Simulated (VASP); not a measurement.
A calculation with VASP 6.6.1 of TlBiS2 (ASE script, structure typed inline):

File run.py:

```python
from ase import Atoms
from ase.calculators.vasp import Vasp
from ase.dft.bandgap import bandgap

atoms = Atoms(
    ['Bi', 'Tl', 'S', 'S'],
    cell=[[2.05205, 1.1847516199, 7.2906666667], [-2.05205, 1.1847516199, 7.2906666667], [0.0, -2.3695032398, 7.2906666667]],
    scaled_positions=[[0.0, 0.0, 0.0], [0.5, 0.5, 0.5], [0.7376, 0.7376, 0.7376], [0.2624, 0.2624, 0.2624]],
    pbc=True,
)
calc = Vasp(
    directory='calc',
    xc='pbe',
    pp='PBE',
    setups='materialsproject',
    prec='Accurate',
    encut=520,
    ediff=1e-06,
    ismear=0,
    sigma=0.05,
    lreal=False,
    lasph=True,
    nelm=100,
    algo='Normal',
    isif=2,
    lwave=False,
    lcharg=False,
    kpts=[8, 8, 8],
    gamma=True,
    nbands=28,
)
atoms.calc = calc

print('energy (eV):', atoms.get_potential_energy())
print('free energy (eV):', atoms.get_potential_energy(force_consistent=True))
print('forces (eV/A):')
print(atoms.get_forces())
print('stress (eV/A^3, Voigt):', atoms.get_stress())
print('Fermi level (eV):', calc.get_fermi_level())
gap, top, bottom = bandgap(calc)
print('band gap (eV):', gap, 'from (spin, k, band)', top, 'to', bottom)
```

Potentials or basis: VASP PAW PBE potentials, release 64 (Bi_d, Tl_d, S).

The run is started by

```console
$ python run.py
```

Question: Write the same calculation in another form: native input, structure from a POSCAR.

Answer: As run:

File INCAR:

```
SYSTEM = TlBiS2
PREC     = Accurate       ! precision mode
ENCUT    = 520            ! plane-wave cutoff, eV
EDIFF    = 1E-7           ! SCF threshold, eV
ISMEAR   = 0              ! smearing method
SIGMA    = 0.05           ! smearing width, eV
LREAL    = .False.        ! projectors in reciprocal space
LASPH    = .True.         ! aspherical terms in the spheres
NELM     = 100            ! most SCF steps
ALGO     = Normal         ! electronic algorithm
ISIF     = 2              ! what is computed and relaxed
LWAVE    = .False.        ! write WAVECAR
LCHARG   = .False.        ! write CHGCAR
GGA      = PE             ! functional
```

File KPOINTS:

```
regular mesh
0
Gamma
  8 8 8
  0 0 0
```

POSCAR

```
TlBiS2
1.0
    2.0520500000      1.1847516199      7.2906666667
   -2.0520500000      1.1847516199      7.2906666667
    0.0000000000     -2.3695032398      7.2906666667
Bi Tl S
1 1 2
Direct
    0.0000000000      0.0000000000      0.0000000000
    0.5000000000      0.5000000000      0.5000000000
    0.7376000000      0.7376000000      0.7376000000
    0.2624000000      0.2624000000      0.2624000000
```

Potentials or basis: VASP PAW PBE potentials, release 64 (Bi_d, Tl_d, S).

Launch:

```bash
$ cat potpaw_PBE.64/Bi_d/POTCAR potpaw_PBE.64/Tl_d/POTCAR potpaw_PBE.64/S/POTCAR > POTCAR
$ mpirun -np 1 vasp_std > vasp.out
```

Both were run:

|  | ASE script, structure typed inline | native input, structure from a POSCAR |
| --- | --- | --- |
| Pressure | 2.3 GPa | 2.3 GPa |
| Largest force | 0.115 eV/Å | 0.115 eV/Å |
| Band gap on the k mesh | 0.36 eV, direct | 0.36 eV, direct |

Keys that steer only the numerical path or the files written may differ.

Caveat: spin-orbit coupling is left out, which as a rule narrows the gap of such compounds by several tenths of an eV.

Of two timed runs behind this (PBE single point; inputs of 4 atoms), the shorter took 5.7 min of wall time and the longer 6.1 min, on one MPI rank of Intel Xeon Platinum 8488C (Sapphire Rapids). The hosts were shared, so the times are rough.
